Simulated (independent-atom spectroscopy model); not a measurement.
# LaFeO₃: electron backscattering and penetration

Material: LaFeO₃, density 6.848 g/cm³ (from a cell in the Crystallography Open Database). Monte Carlo simulation with 6000 electron tracks, free-atom Dirac elastic cross sections and the Joy-Luo stopping power; no straggling, secondaries or channelling.

Beam tilt 60° from the normal.

```
beam (keV)  backscatter coefficient  mean exit energy / beam energy  depth holding 99 % of tracks (nm)  median deposition depth (nm)  radius holding 90 % of exits (nm)
         7                     0.50                            0.76                                220                            55                                140
        15                     0.52                            0.78                                750                           190                                480
        20                     0.52                            0.78                               1200                           320                                750
```

Run: 1.2 s of CPU time on 1 thread of Intel(R) Xeon(R) Processor @ 2.60GHz (shared host), peak memory 0.87 GiB.
